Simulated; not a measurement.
# ZnGeP2: further runs on the relaxed cell

This session takes ZnGeP2 and sets out to compute bands, density of states and charges, locate the band edges and the effective masses and compute the optical spectrum.

Method: DFT PBE, scalar-relativistic, plane waves, PAW.

2 further runs of the same task are left out: 2 set aside as unsound or not needed.

**1. The system as given**

Symmetry: I-42d, No. 122, tetragonal system. The conventional cell has a = 5.500 Å, b = 5.500 Å, c = 10.844 Å, α = 90.00°, β = 90.00°, γ = 90.00°. Zn (site symmetry -4) has 4 P at 2.38 Å as nearest neighbours. Ge (site symmetry -4) is surrounded by 4 P at 2.36 Å. Around P (site symmetry 2) lie 2 Ge at 2.36 Å and 2 Zn at 2.38 Å.

Coordinates:

```
Zn Ge P
1.0
    -2.75008    2.75008    5.42203
     2.75008   -2.75008    5.42203
     2.75008    2.75008   -5.42203
Zn Ge P
2 2 4
Direct
  0.00000 0.00000 0.00000
  0.75000 0.25000 0.50000
  0.50000 0.50000 0.00000
  0.25000 0.75000 0.50000
  0.37500 0.37839 0.50339
  0.62161 0.12500 0.99661
  0.87500 0.87161 0.49661
  0.12839 0.62500 0.00339
```

It is the result of an earlier relaxation at this level (volume 20.50 Å³/atom; gap on the mesh: 1.14 eV).

**2. Static run: bands, density of states and charges**

Input file input.yaml:

```yaml
crystal:
  lattice:
    - [-2.7500814167, 2.7500814167, 5.4220272045]
    - [2.7500814167, -2.7500814167, 5.4220272045]
    - [2.7500814167, 2.7500814167, -5.4220272045]
  atoms:
    - { symbol: Zn, position: [0.0, 0.0, 0.0] }
    - { symbol: Zn, position: [0.75, 0.25, 0.5] }
    - { symbol: Ge, position: [0.5, 0.5, 0.0] }
    - { symbol: Ge, position: [0.25, 0.75, 0.5] }
    - { symbol: P, position: [0.375, 0.3783883391, 0.5033883391] }
    - { symbol: P, position: [0.6216116609, 0.125, 0.9966116609] }
    - { symbol: P, position: [0.875, 0.8716116609, 0.4966116609] }
    - { symbol: P, position: [0.1283883391, 0.625, 0.0033883391] }
basis:
  ecutwfc: 420
kpoints:
  mp_grid: { grid: [8, 8, 8] }
  band_path:
    path:
      - [[0.0, 0.0, 0.0], [0.0, 0.0, 0.5], [0.25, 0.25, 0.25], [0.0, 0.5, 0.0], [0.0, 0.0, 0.0], [0.5, 0.5, -0.5], [0.31431433, 0.68568567, -0.31431433]]
      - [[-0.31431433, 0.31431433, 0.31431433], [0.0, 0.0, 0.0]]
      - [[0.0, 0.0, 0.5], [-0.12862865, 0.12862865, 0.5]]
      - [[0.5, 0.5, -0.12862865], [0.5, 0.5, -0.5]]
    npoints: 14
hamiltonian:
  xc: pbe
scf:
  occupations: { method: gaussian, width: 0.02 }
  n_extra_bands: 20
output:
  forces: true
  stress: true
  eigenvalues: true
  populations: true
  dos: { projected: true, de: 0.02, nscf_kmesh: { grid: [12, 12, 12] } }
  bader: true
  write_density: true
  write_potential: true
  elf: true
  volumetric_format: npy
```

Launch:

```
$ dft run input.yaml --threads 4 --pin off --max-ram 10240MiB --backend cpu --events-out ev --progress --plain --runs-dir out
```

The log of the run:

```text
Warning: RAYON_NUM_THREADS=4 ignored (pool sized by the plan → 4); use --threads N
scf.n_extra_bands = 20 over 36 filled bands (N_el = 72.0): the run solves 56 bands
Engine: dft, x86_64-unknown-linux-gnu
Pseudopotentials: kind: paw
Pseudopotential: Zn, paw, valence charge 12, recommended cutoff 420 eV (normal), Zn.paw
Pseudopotential: Ge, paw, valence charge 14, recommended cutoff 420 eV (normal), Ge.paw
Pseudopotential: P, paw, valence charge 5, recommended cutoff 420 eV (normal), P.paw
Functional definition: PBE
  parameter kappa = 0.804
  parameter beta = 0.06672455060314922
  exchange = pbe_x(kappa = kappa, mu = beta*pi^2/3)
  correlation = pbe_c(beta = beta)
Crystal: 8 atoms, lattice volume = 164.026 Å³
Basis set: ecut = 420 eV, 3203 PW (Γ), exchange–correlation on 90×90×90 points (8 copies of the dense FFT grid, shifted against one another)
Bands: 56, of which v1, the nominal top of the filled ones, is band 36 counted from 1 (35 counted from 0)
Symmetry: 8 space group operations
Space group: I-42d (ITA 122), of the structure as read, at distance tolerance 5.5e-5 Å
k-points: 59 of 512 (time reversal used)
Non-local potential: Zn, projectors of the file, l = 0: 2, l = 1: 2, l = 2: 3, l = 3: 1
Non-local potential: Ge, projectors of the file, l = 0: 2, l = 1: 2, l = 2: 3, l = 3: 1
Non-local potential: P, projectors of the file, l = 0: 2, l = 1: 2, l = 2: 2
PAW form: soft (Blöchl's): semilocal exchange-correlation on the pseudo side does not see the compensation charge
PAW one-centre angular grid: Zn, 590 points (default); XC on 64 Gauss nodes
PAW one-centre angular grid: Ge, 590 points (default); XC on 64 Gauss nodes
PAW one-centre angular grid: P, 110 points (default); XC on 64 Gauss nodes
Initial density: superposition of atomic densities (neutral atoms: chi_scale 0, normalization atom), corrected by the library's trained network
Initial wavefunctions: pseudopotential atomic-orbital guess
Functional: x = pbe(κ = 0.804, μ = 0.2195149727645171), c = pbe(β = 0.06672455060314922)
SCF iter   1: F=—  HF=-18252.599302 eV  |F-HF|=—  |Δ(HF+E_count)|=         —  Δρ=7.12e-4  dr2=6.35e-4  ethr=1.77e-3  ⟨swp⟩=8.5  Hψ=17457  notcnv=0  defer=191
preconditioner: auto → Resta (q_TF=auto, 2.378 Å⁻¹)  ε∞=4.2  [insulator: Δε(μ)=1.142 eV  Ē_g=11.673 eV  σ=0.020 eV  W_gap=1.00  n_scr=36 (ndim 8)  ℏωp=20.9 eV  f_vac=0.009  D(μ)=0.00/eV (n_scr^D=0)  ε∞_Penn≈4.2]
SCF iter   2: F=—  HF=-18252.595950 eV  |F-HF|=—  |Δ(HF+E_count)|=   3.35e-3  Δρ=4.07e-4  dr2=1.78e-4  ethr=8.83e-7  ⟨swp⟩=3.0  Hψ=6692  notcnv=0  defer=698
SCF iter   3: F=—  HF=-18252.596015 eV  |F-HF|=—  |Δ(HF+E_count)|=   6.44e-5  Δρ=2.04e-4  dr2=4.07e-5  ethr=2.47e-7  ⟨swp⟩=2.1  Hψ=4597  notcnv=0  defer=698
SCF iter   4: F=—  HF=-18252.596067 eV  |F-HF|=—  |Δ(HF+E_count)|=   5.24e-5  Δρ=9.75e-5  dr2=7.83e-6  ethr=5.65e-8  ⟨swp⟩=2.0  Hψ=4633  notcnv=0  defer=698
SCF iter   5: F=—  HF=-18252.596063 eV  |F-HF|=—  |Δ(HF+E_count)|=   4.04e-6  Δρ=2.44e-5  dr2=1.50e-6  ethr=1.09e-8  ⟨swp⟩=2.0  Hψ=4638  notcnv=0  defer=698
SCF iter   6: F=—  HF=-18252.596063 eV  |F-HF|=—  |Δ(HF+E_count)|=   1.02e-7  Δρ=1.79e-5  dr2=4.66e-7  ethr=2.08e-9  ⟨swp⟩=2.0  Hψ=3773  notcnv=0  defer=698
SCF iter   7: F=-18252.596064 eV  HF=-18252.596064 eV  |F-HF|=1.51e-8  |Δ(HF+E_count)|=   3.31e-7  Δρ=2.21e-6  dr2=9.71e-9  ethr=1.39e-10  ⟨swp⟩=15.9  Hψ=27075  notcnv=0
SCF 1 converged in 7 iterations: F = -18252.596064 eV  dr2 = 9.71e-9
NSCF: frozen V_eff on 130 k-points
NSCF: frozen V_eff on 163 k-points
SCF converged after 7 iterations
Free energy (F): -18252.596064 eV
Harris-Foulkes:  -18252.596064 eV  (|F-HF|=1.51e-8)
Internal energy: -18252.596064 eV  (E = F + TS)
E sigma→0 (E₀):  -18252.596064 eV
Fermi energy:    7.613928 eV
--- Per-component energies (eV) ---
  E_band       = -295.445616
  E_kinetic    = 762.926559
  E_local      = -9329.554098  (includes V_loc(G=0)·N_el)
  E_nonlocal   = 2195.801312
  E_hartree    = 3996.652530
  E_xc         = -671.298330
  E_vxc        = -475.894171  (∫ρ·V_xc dr)
  E_paw        = -9968.461703  (= ΣΔE_a)
  E_vpaw       = -1442.032376  (= ΣTr[D̂ρ^β])
  E_aug_tail   = -0.000068  (compensation charges beyond the density's cutoff)
  E_ewald      = -5238.662265
  E_smearing   = -0.000000  (= −TS)
  E_closure    = -0.000000  (closes the sum)
  Σ components = -18252.596064   (vs F -18252.596064, Δ=0.00e0)
--- Forces (eV/Å), atoms counted from 1 ---
  atom   1  Zn     0.00000000     0.00000000    -0.00000000
  atom   2  Zn     0.00000000    -0.00000000     0.00000000
  atom   3  Ge     0.00000000     0.00000000     0.00000000
  atom   4  Ge     0.00000000    -0.00000000     0.00000000
  atom   5  P     -0.00086047    -0.00000000     0.00000000
  atom   6  P      0.00000000     0.00086047     0.00000000
  atom   7  P      0.00086047    -0.00000000    -0.00000000
  atom   8  P     -0.00000000    -0.00086047    -0.00000000
  max |Σ_I F_I| component: 1.95e-17 eV/Å
--- Stress (GPa, compression-positive) ---
       -0.003165      -0.000000       0.000000
        0.000000      -0.003165      -0.000000
        0.000000      -0.000000       0.002698
  P = ⅓ Tr σ = -0.0012 GPa (-0.012 kbar)
--- Band table (eV; the first three rows and the last of 59) ---
  k-point 0: bands = ["-17.7733", "-17.7716", "-17.7716", "-17.7680", "-17.7623", "-17.7623", "-17.7449", "-17.7419", "-17.7390", "-17.7363", "-5.9717", "-3.0539", "-3.0488", "-3.0488", "-2.1451", "0.1149", "0.2011", "0.2333", "0.2333", "0.2918", "0.3823", "0.3854", "0.5033", "0.5212", "0.5387", "0.5387", "2.1390", "2.9228", "2.9228", "3.2187", "3.5185", "4.5562", "4.5562", "6.9633", "6.9633", "7.0426", "8.2168", "8.4961", "8.6850", "10.1840", "10.1840", "10.3164", "11.7612", "11.7612", "11.8520", "11.8726", "12.9772", "13.2464", "13.2464", "13.5311", "15.9398", "16.5382", "16.7093", "17.0610", "17.0610", "17.9591"]
  k-point 1: bands = ["-17.7734", "-17.7716", "-17.7712", "-17.7680", "-17.7626", "-17.7626", "-17.7447", "-17.7419", "-17.7389", "-17.7364", "-5.8685", "-3.3423", "-3.1734", "-3.0572", "-1.8746", "-0.0465", "0.2031", "0.2322", "0.3049", "0.3316", "0.3467", "0.3740", "0.4448", "0.5390", "0.5528", "0.6818", "2.1003", "2.9098", "2.9112", "3.5681", "3.5824", "4.4770", "4.7516", "5.8512", "6.6382", "6.9068", "8.6735", "8.8334", "9.4907", "10.1744", "10.3475", "10.7419", "11.3102", "11.3786", "11.7356", "12.2355", "13.0325", "13.1064", "14.2164", "14.4376", "15.8380", "15.9615", "15.9942", "16.3056", "16.5230", "16.5623"]
  k-point 2: bands = ["-17.7733", "-17.7716", "-17.7701", "-17.7679", "-17.7635", "-17.7635", "-17.7441", "-17.7421", "-17.7386", "-17.7366", "-5.5754", "-3.8199", "-3.4170", "-3.1174", "-1.4231", "-0.2074", "0.2104", "0.2290", "0.3145", "0.3347", "0.3379", "0.3704", "0.4237", "0.5071", "0.5823", "0.6875", "1.8613", "2.7490", "3.5180", "3.9308", "3.9907", "4.3338", "4.9879", "5.3398", "5.8203", "6.7342", "8.8937", "9.0444", "9.9742", "10.7198", "10.8228", "10.8336", "11.2253", "11.4929", "11.8822", "12.3226", "13.3799", "13.4469", "14.5880", "14.6460", "14.9300", "15.0460", "15.1927", "15.7634", "15.9185", "16.2524"]
  k-point 58: bands = ["-17.7732", "-17.7732", "-17.7707", "-17.7707", "-17.7606", "-17.7606", "-17.7442", "-17.7442", "-17.7368", "-17.7368", "-5.0438", "-5.0438", "-3.0869", "-3.0869", "-0.6606", "-0.6606", "0.2587", "0.2587", "0.2742", "0.2742", "0.3981", "0.3981", "0.4333", "0.4333", "0.5743", "0.5743", "3.2677", "3.2677", "3.5860", "3.5860", "4.5725", "4.5725", "5.1745", "5.1745", "5.7436", "5.7436", "8.3048", "8.3048", "8.5740", "8.5740", "9.4860", "9.4860", "10.6776", "10.6776", "13.2067", "13.2067", "13.5132", "13.5132", "14.6839", "14.6839", "16.8928", "16.8928", "17.4322", "17.4322", "17.4678", "17.4678"]
--- Löwdin populations: 8 sites ---
  site symbol       q [e]
     0     Zn     10.7569
     1     Zn     10.7569
     2     Ge     13.7288
     3     Ge     13.7288
     4      P      5.6028
     5      P      5.6028
     6      P      5.6028
     7      P      5.6028
  spilling = 0.008575 (of n_electrons = 72.000000)
--- Bader charges: 8 sites ---
  site symbol  charge [e]  shift [e]
     0     Zn      0.5978     0.0000
     1     Zn      0.5978     0.0000
     2     Ge      0.7128     0.0035
     3     Ge      0.7128     0.0035
     4      P     -0.6553     0.0018
     5      P     -0.6553     0.0018
     6      P     -0.6553     0.0018
     7      P     -0.6552     0.0018
  estimated error of the sums over rays = 6.3e-4 e
```

It took 2.6 min on 4 threads of Intel Xeon at 2.50GHz (Skylake/Cascade Lake), shared host; peak memory 1.3 GiB.

Per atom:

| atom | Löwdin electrons | Bader charge (e) | Bader volume (Å³) |
| --- | --- | --- | --- |
| Zn1 | 10.76 | +0.60 | 15.3 |
| Zn2 | 10.76 | +0.60 | 15.3 |
| Ge3 | 13.73 | +0.71 | 17.4 |
| Ge4 | 13.73 | +0.71 | 17.4 |
| P5 | 5.60 | -0.66 | 24.7 |
| P6 | 5.60 | -0.66 | 24.7 |
| P7 | 5.60 | -0.66 | 24.7 |
| P8 | 5.60 | -0.66 | 24.7 |

The Löwdin counts miss 0.62 of the 72 electrons, which the atomic orbitals do not span, so they are no charges.

bands.tsv at the labelled points (eV, zero at the valence-band top; the bands nearest the gap):

```tsv
point	band 33	band 34	band 35	band 36	band 37	band 38	band 39	band 40
Γ	-2.49	-0.08	-0.08	0.00	1.17	1.45	1.64	3.14
X	-1.16	-1.16	-0.72	-0.72	1.14	1.14	2.99	2.99
P	-1.14	-1.14	-1.07	-1.07	1.76	1.76	2.80	2.80
N	-2.41	-1.80	-1.59	-0.93	2.30	2.47	2.80	3.92
Γ	-2.49	-0.08	-0.08	0.00	1.17	1.45	1.64	3.14
M	-1.87	-1.87	-1.30	-1.30	1.26	1.26	1.53	1.53
S	-2.28	-2.01	-1.13	-0.82	1.44	2.45	2.47	3.15
S0	-2.28	-2.01	-1.13	-0.82	1.44	2.45	2.47	3.15
Γ	-2.49	-0.08	-0.08	0.00	1.17	1.45	1.64	3.14
X	-1.16	-1.16	-0.72	-0.72	1.14	1.14	2.99	2.99
R	-1.26	-1.26	-1.06	-1.06	1.51	1.51	3.47	3.47
G	-1.26	-1.26	-1.06	-1.06	1.51	1.51	3.47	3.47
M	-1.87	-1.87	-1.30	-1.30	1.26	1.26	1.53	1.53
```

Highest filled and lowest empty level along the path:

```
distance (1/Å)  highest filled (eV)  lowest empty (eV)
          0.00                 0.00               1.17
          0.23                -0.15               1.66
          0.46                -0.38               1.89
          0.69                -0.62               1.37
          0.85                -0.74               1.17
          0.93                -0.88               1.38
          1.01                -1.02               1.64
          1.10                -1.07               1.76
          1.26                -1.00               1.75
          1.42                -1.08               1.93
          1.59                -0.95               2.23
          1.76                -0.84               2.21
          1.94                -0.47               2.01
          2.13                -0.15               1.78
          2.31                 0.00               1.17
          2.47                -0.34               1.42
          2.64                -0.85               1.45
          2.81                -1.25               1.31
          2.95                -1.29               1.25
          3.07                -1.18               1.23
          3.19                -0.98               1.31
          3.31                -0.82               1.44
          3.47                -0.81               1.64
          3.67                -0.74               2.01
          3.88                -0.22               1.73
          4.03                -0.72               1.14
          4.09                -0.76               1.18
          4.15                -0.86               1.28
          4.21                -0.99               1.43
          4.28                -1.15               1.64
          4.45                -1.34               1.90
          4.62                -1.38               1.51
          4.80                -1.31               1.27
```

Counts of states by energy window (eV from the valence-band top), total and by projection:

| from | to | total | Zn 4s | Zn 3d | Ge 4p | P 3s | P 3p |
| --- | --- | --- | --- | --- | --- | --- | --- |
| -8 | -7 | 2.90 | 0.08 | 1.12 | 0.11 | 0.36 | 0.66 |
| -7 | -6 | 19.29 | 0.14 | 17.47 | 0.31 | 0.25 | 0.90 |
| -6 | -5 | 1.54 | 0.21 | 0.32 | 0.18 | 0.13 | 0.59 |
| -5 | -4 | 3.06 | 0.42 | 0.15 | 0.60 | 0.14 | 1.69 |
| -4 | -3 | 4.83 | 0.21 | 0.15 | 1.29 | 0.17 | 2.90 |
| -3 | -2 | 4.48 | 0.08 | 0.15 | 0.72 | 0.26 | 3.09 |
| -2 | -1 | 4.39 | 0.04 | 0.15 | 0.33 | 0.17 | 3.47 |
| -1 | 0 | 2.41 | 0.01 | 0.09 | 0.12 | 0.04 | 2.03 |
| 0 | 1 | 0.00 | 0.00 | 0.00 | 0.00 | 0.00 | 0.00 |
| 1 | 2 | 2.93 | 0.06 | 0.02 | 0.39 | 0.23 | 1.29 |
| 2 | 3 | 3.86 | 0.21 | 0.01 | 1.15 | 0.36 | 1.14 |
| 3 | 4 | 4.30 | 0.40 | 0.01 | 1.37 | 0.34 | 1.02 |
| 4 | 5 | 5.38 | 0.45 | 0.01 | 1.29 | 0.18 | 1.36 |
| 5 | 6 | 5.36 | 0.41 | 0.01 | 0.69 | 0.10 | 0.98 |
| 6 | 7 | 3.94 | 0.17 | 0.00 | 0.41 | 0.07 | 0.48 |

A further 29 or so states lie below the table's range.

The maps below are laid out on this run's own conventional cell (a, b, c = 5.500, 5.500, 10.844 Å).

Density in a lattice plane of the grid's cell (edges 5.50 and 10.84 Å, at 0.000 of the third edge), which holds Zn and Ge.

Ten even steps from '0' (0.02 e/Å³) to '9' (56.72 e/Å³):
```
000000000000
000000000000
000000000000
000000000000
000001710000
000000000000
000000000000
000000000000
000000000000
910000000001
000000000000
000000000000
000000000000
000000000000
000001910000
000000000000
000000000000
000000000000
000000000000
810000000001
```
Columns run along the first of these edges and rows up along the second, over one cell in 12 and 20 even steps from the bottom left corner. Atoms in the plane (fractional): Zn at (0.00, 0.00), Zn at (0.50, 0.75), Ge at (0.00, 0.50), Ge at (0.50, 0.25).

ELF in the same plane.

Values, 12 rows by 6 columns:
```
0.18 0.33 0.31 0.08 0.31 0.33
0.08 0.31 0.33 0.18 0.33 0.31
0.01 0.09 0.18 0.00 0.18 0.09
0.09 0.38 0.39 0.18 0.39 0.38
0.35 0.51 0.28 0.08 0.28 0.51
0.03 0.35 0.08 0.01 0.08 0.35
0.35 0.58 0.31 0.09 0.31 0.58
0.09 0.31 0.58 0.35 0.58 0.31
0.01 0.08 0.35 0.03 0.35 0.08
0.08 0.28 0.51 0.35 0.51 0.28
0.18 0.39 0.38 0.09 0.38 0.39
0.00 0.18 0.09 0.01 0.09 0.18
```
Columns run along the first of these edges and rows up along the second, over one cell in 6 and 12 even steps from the bottom left corner. Atoms in the plane (fractional): Zn at (0.00, 0.00), Zn at (0.50, 0.75), Ge at (0.00, 0.50), Ge at (0.50, 0.25).

Both are smooth fields of the valence electrons: close to the nuclei they are not physical.

The highest ELF values outside the cores: 0.93 on the P–Zn line, 0.8 Å from P; 0.93 in the shell around P, 0.7 Å from P; 0.89 on the P–Ge line, 0.9 Å from P.

**3. Seeking the band edges over the whole zone**

Input file input.yaml:

```yaml
crystal:
  lattice:
    - [-2.7500814167, 2.7500814167, 5.4220272045]
    - [2.7500814167, -2.7500814167, 5.4220272045]
    - [2.7500814167, 2.7500814167, -5.4220272045]
  atoms:
    - { symbol: Zn, position: [0.0, 0.0, 0.0] }
    - { symbol: Zn, position: [0.75, 0.25, 0.5] }
    - { symbol: Ge, position: [0.5, 0.5, 0.0] }
    - { symbol: Ge, position: [0.25, 0.75, 0.5] }
    - { symbol: P, position: [0.375, 0.3783883391, 0.5033883391] }
    - { symbol: P, position: [0.6216116609, 0.125, 0.9966116609] }
    - { symbol: P, position: [0.875, 0.8716116609, 0.4966116609] }
    - { symbol: P, position: [0.1283883391, 0.625, 0.0033883391] }
basis:
  ecutwfc: 420
kpoints:
  mp_grid: { grid: [8, 8, 8] }
  band_path: { path: [VBM, CBM], npoints: 2 }
hamiltonian:
  xc: pbe
scf:
  occupations: { method: gaussian, width: 0.02 }
output:
  forces: false
  stress: false
  eigenvalues: true
checkpoint:
  read: start.run
  write: ck
  compress: false
  write_wavefunctions: false
  write_every: 100000
```

Launch:

```
$ dft run input.yaml --threads 4 --pin off --max-ram 10240MiB --backend cpu --events-out ev --progress --plain --runs-dir out
```

The log of the run, shortened:

```text
Warning: checkpoint.read: basis.xc_grid differs: saved 2, current 1 (points along each axis for each point of the dense box; where the key is left out runs that use forces, runs that use the stress, dielectric runs by a finite field, finite-displacement phonons, runs of [...]
Warning: RAYON_NUM_THREADS=4 ignored (pool sized by the plan → 4); use --threads N
[...]
[... 5 set-up lines as earlier in the session ...]
[...]
Crystal: 8 atoms, lattice volume = 164.026 Å³
Basis set: ecut = 420 eV, 3203 PW (Γ)
Bands: 44, of which v1, the nominal top of the filled ones, is band 36 counted from 1 (35 counted from 0)
[... 2 set-up lines as earlier in the session ...]
k-points: 59 of 512 (time reversal used)
[...]
SCF iter   1: F=—  HF=-18252.596129 eV  |F-HF|=—  |Δ(HF+E_count)|=         —  Δρ=2.18e-6  dr2=9.51e-9  ethr=5.97e-8  ⟨swp⟩=5.0  Hψ=21104  notcnv=0
[...]
SCF iter   2: F=-18252.596130 eV  HF=-18252.596130 eV  |F-HF|=7.82e-9  |Δ(HF+E_count)|=   9.52e-8  Δρ=1.42e-6  dr2=3.80e-9  ethr=1.32e-11  ⟨swp⟩=6.6  Hψ=8624  notcnv=0
[...]
NSCF: frozen V_eff on 30 k-points
NSCF: frozen V_eff on 30 k-points
NSCF: frozen V_eff on 30 k-points
NSCF: frozen V_eff on 30 k-points
NSCF: frozen V_eff on 1 k-points
NSCF: frozen V_eff on 16 k-points
NSCF: frozen V_eff on 28 k-points
NSCF: frozen V_eff on 17 k-points
NSCF: frozen V_eff on 11 k-points
NSCF: frozen V_eff on 18 k-points
NSCF: frozen V_eff on 9 k-points
NSCF: frozen V_eff on 6 k-points
NSCF: frozen V_eff on 6 k-points
NSCF: frozen V_eff on 3 k-points
SCF converged after 2 iterations
Free energy (F): -18252.596130 eV
[...]
E sigma→0 (E₀):  -18252.596130 eV
Fermi energy:    7.613917 eV
[...]
--- Band table (eV; the first three rows and the last of 59) ---
[...]
```

Wall time 40 s (4 threads of Intel Xeon at 2.50GHz (Skylake/Cascade Lake), shared host); peak memory 0.68 GiB.

start.run is the saved state of the run that this one goes on from.

(Continued in part 2 of 2.)
